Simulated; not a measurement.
Sensitivity of the gradients in AlH₃O₃ to the input

Cell: a computed structure from the Materials Project (it need not be an observed phase).

```cif
data_AlH3O3
_symmetry_space_group_name_H-M 'Pnma'
_symmetry_Int_Tables_number 62
_cell_length_a 5.0192
_cell_length_b 7.0484
_cell_length_c 5.0339
_cell_angle_alpha 90.000
_cell_angle_beta 90.000
_cell_angle_gamma 90.000
loop_
_atom_site_label
_atom_site_type_symbol
_atom_site_symmetry_multiplicity
_atom_site_Wyckoff_symbol
_atom_site_fract_x
_atom_site_fract_y
_atom_site_fract_z
Al Al 4 a 0.0000 0.5000 0.0000
H5 H 4 c 0.2634 0.2500 0.2938
H9 H 4 b 0.0000 0.0000 0.5000
H13 H 4 c 0.3486 0.2500 0.8527
O17 O 4 c 0.4426 0.2500 0.3762
O21 O 8 d 0.3383 0.0734 0.8486
```

One atom of each set is listed.

Reference run. Method: Kohn–Sham DFT, PBE, plane waves and PAW, scalar-relativistic, 420 eV cutoff, Γ-centred 5×4×5 k-points, Fermi–Dirac smearing 0.02 eV.

Task: The input is changed as follows: `kpoints.mp_grid.grid`: [5, 4, 5] → [1, 1, 1]; `scf.max_iter`: not typed → 100. What happens to V_zz (10²¹ V/m²) and η?

Result: 

```csv
site,V_zz reference,η reference,V_zz changed,η changed
Al,1.36,0.33,1.45,0.47
H5,3.26,0.09,3.28,0.09
H9,0.20,0.55,0.17,0.79
H13,-0.058,0.82,-0.063,0.76
O17,10.17,0.81,10.08,0.81
O21,2.26,0.58,2.71,0.21
```

The largest change of V_zz is on O21, from 2.26 to 2.71. In per cent, |V_zz| changes by +6 on Al, +1 on H, -1 to +20 on O (all sites that start above 0.5). Where |V_zz| stays above 0.1, η moves most on O21, from 0.58 to 0.21. At these positions the changed run has forces up to 0.4 eV/Å, so its atoms aren't at their own equilibrium. SCF iterations: 6 and 6. The changed input holds the Γ point alone as its k-mesh, so its numbers aren't properties of the crystal.

Timing: of two timed runs behind this (inputs of 28 atoms), the shorter needed 2.5 s of wall time and the longer 24 s, on one thread of Arm Neoverse V2. Launch command: `dft run input.yaml --threads 1 --pin off --max-ram 2560MiB --backend cpu --events-out ev --progress --plain --runs-dir out`. The hosts were shared, and the program was a development build.
